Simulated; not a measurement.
A run on MoP2 that went wrong

The input below was meant for crystalline MoP2, with PBE, plane waves and PAW.

```yaml
crystal:
  lattice:
    - [1.5816962839, -5.5984783355, 0.0]
    - [1.5816962839, 5.5984783355, 0.0]
    - [0.0, 0.0, 4.99442287]
  atoms:
    - { symbol: Mo, position: [0.90647496, 0.09352504, 0.49906604] }
    - { symbol: Mo, position: [0.5691203, 0.4308797, 0.38022744] }
    - { symbol: P, position: [0.09352504, 0.90647496, 0.99906604] }
    - { symbol: P, position: [0.4308797, 0.5691203, 0.88022744] }
    - { symbol: P, position: [0.29964667, 0.70035333, 0.19570753] }
    - { symbol: P, position: [0.70035333, 0.29964667, 0.69570753] }
basis:
  ecutwfc: 420
kpoints:
  mp_grid: { grid: [12, 12, 8] }
hamiltonian:
  xc: pbe
scf:
  occupations: { method: gaussian, width: 0.1 }
  max_iter: 66
output:
  forces: true
  stress: true
  eigenvalues: true
```

Command:

```bash
dft run input.yaml --threads 1 --pin off --max-ram 2560MiB --backend cpu --events-out ev --progress --plain --runs-dir out
```

Output, shortened (HF is the Harris–Foulkes energy, dr2 the density residual in eV):

```text
Pseudopotential: Mo, paw, valence charge 14, recommended cutoff 420 eV (normal)
Pseudopotential: P, paw, valence charge 5, recommended cutoff 420 eV (normal)
Crystal: 6 atoms, lattice volume = 88.452 Å³
Basis set: ecut = 420 eV, 1743 PW (Γ), exchange–correlation on 80×80×72 points (8 copies of the dense FFT grid, shifted against one another)
Bands: 30, of which v1, the nominal top of the filled ones, is band 24 counted from 1 (23 counted from 0)
Symmetry: 2 space group operations
Space group: Cm (ITA 8), of the structure as read, at distance tolerance 4.5e-5 Å
k-points: 320 of 1152 (time reversal used)
Initial density: superposition of atomic densities, corrected by the library's trained network
SCF iter   1: HF=-12932.965278 eV  Δρ=7.55e-3  dr2=5.96e-2
SCF iter   2: HF=-12932.961346 eV  Δρ=4.29e-3  dr2=2.07e-2
SCF iter   3: HF=-12932.959342 eV  Δρ=4.89e-4  dr2=2.70e-4
SCF iter   4: HF=-12932.959327 eV  Δρ=1.70e-4  dr2=3.23e-5
SCF iter   5: HF=-12932.959321 eV  Δρ=3.77e-5  dr2=1.33e-6
SCF iter   6: F=-12932.959321 eV  HF=-12932.959321 eV  Δρ=7.99e-6  dr2=7.20e-8
SCF 1 converged in 6 iterations: F = -12932.959321 eV  dr2 = 7.20e-8
SCF converged after 6 iterations
Free energy (F): -12932.959321 eV
E sigma→0 (E₀):  -12932.949028 eV
Entropy (-TS):   -0.020585 eV (-3.431 meV/atom)
Fermi energy:    14.569431 eV
--- Forces (eV/Å), atoms counted from 1 ---
  atom   1  Mo     0.00000000     3.00300648     1.53304453
  atom   2  Mo     0.00000000    -0.26279788    -3.71658847
  atom   3  P      0.00000000    -1.46250837    -0.07265507
  atom   4  P      0.00000000     0.07240530    -0.58434424
  atom   5  P      0.00000000     0.01837123     0.52174054
  atom   6  P      0.00000000    -1.36847858     2.31879264
--- Stress (GPa, compression-positive) ---
        8.160565       0.000000       0.000000
        0.000000      17.459568      -2.970753
        0.000000      -2.970754      16.155258
  P = ⅓ Tr σ = 13.9251 GPa (139.251 kbar)
```

Task: The run finished without an error. What is wrong all the same?

Result: The fault is two atoms' positions swapped. Two unlike atoms sit on each other's sites. The cure is the atoms on their own sites.

Mended input, as a difference (which also takes the iteration limit of the reference run):

```diff
 crystal:
   atoms:
-    - { symbol: Mo, position: [0.5691203, 0.4308797, 0.38022744] }
-    - { symbol: P, position: [0.09352504, 0.90647496, 0.99906604] }
+    - { symbol: Mo, position: [0.09352504, 0.90647496, 0.99906604] }
+    - { symbol: P, position: [0.5691203, 0.4308797, 0.38022744] }
 scf:
-  max_iter: 66
```

Result of the mended run: a pressure of 1.33 GPa, a largest force of 0.320 eV/Å, no gap. The faulty run's energy lay 848 meV per atom higher.

Time of the mended run: 51 s on 1 thread of Intel(R) Xeon(R) Processor @ 2.70GHz (shared host), peak memory 0.68 GiB.